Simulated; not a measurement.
Runs of the program on AgPt. Symmetry: R-3m, No. 166, trigonal system. The conventional cell has a = 2.795 Å, b = 2.795 Å, c = 14.239 Å, α = 90.00°, β = 90.00°, γ = 120.00°. Pt (site symmetry -3m) has 6 Pt at 2.80 Å and 6 Ag at 2.87 Å as nearest neighbours. Around Ag (site symmetry -3m) lie 6 Ag at 2.80 Å and 6 Pt at 2.87 Å. The cell comes from a database or a generator and needn't be the stable form of this composition.

| task | level | spin | cell | k mesh | cutoff (eV) | points for each segment of the path | gap on the mesh (eV) | pressure (GPa) | relaxed volume (Å³/atom) |
| --- | --- | --- | --- | --- | --- | --- | --- | --- | --- |
| band structure | HSEsol | off | as given | 6 × 6 × 6 | 420 | 4 | none | (a) | - |
| relaxation of cell and atoms | HSEsol | off | relaxed | 6 × 6 × 6 | 420 | - | none | 0.0 | 15.51 |
| single point | HF | off | as given | 6 × 6 × 6 | 420 | - | none | (b) | - |
| relaxation of cell and atoms | HSE03 | off | relaxed | 6 × 6 × 6 | 420 | - | none | 0.0 | 16.06 |
| band structure | HSE06 | off | as given | 6 × 6 × 6 | 420 | 4 | none | -0.2 | - |
| single point | PBE0 | SOC, no magnetisation | as given | 5 × 5 × 5 | 420 | - | none | 0.2 | - |
| single point | r2SCAN0 | off | as given | 6 × 6 × 6 | 500 | - | none | -2.4 | - |
| band structure | HSE03 | off | as given | 6 × 6 × 6 | 420 | 4 | none | 0.2 | - |

Alike in all rows: potentials or basis built-in PAW; smearing fermi-dirac 0.05 eV; the mesh is coarse, so values aren't converged.

Estimate the missing entries.

(a) -6.0; (b) 14.6.

Caveats: all runs use coarse meshes; the PAW data sets come from PBE, with cores solved anew for the run's functional, which leaves a small shift of forces and pressure; the thresholds are loose for stress (some runs); spin-orbit coupling is left out, which moves the levels of the heavy elements (some runs); the plane-wave basis is chosen anew once the cell has moved, so the energies of steps on either side of that aren't comparable (some runs).

A k mesh can miss the band edges, and rows without SOC leave out spin-orbit coupling on Ag, Pt.

A gap of «none» marks a metal or a gap under the smearing width.

Time and hardware: 8 timed runs behind this (inputs of 2 atoms) needed 25 s to 3.4 min of wall time each (median 91 s), on 2 threads of AMD EPYC 7R13 (Zen 3) or Arm Neoverse V2, plus one NVIDIA H100 GPU for 7 of the runs. Of these: r2SCAN0 single point, 25 s on one NVIDIA H100 GPU, with 2 threads; HSEsol band structure, 59 s on one NVIDIA H100 GPU, with 2 threads; PBE0 single point with spin-orbit coupling, 2.2 min on one NVIDIA H100 GPU, with 2 threads; HSE03 band structure, 3.4 min on 2 threads. This isn't a like-for-like benchmark. The hosts were shared, so the times are rough. The program was a development build.
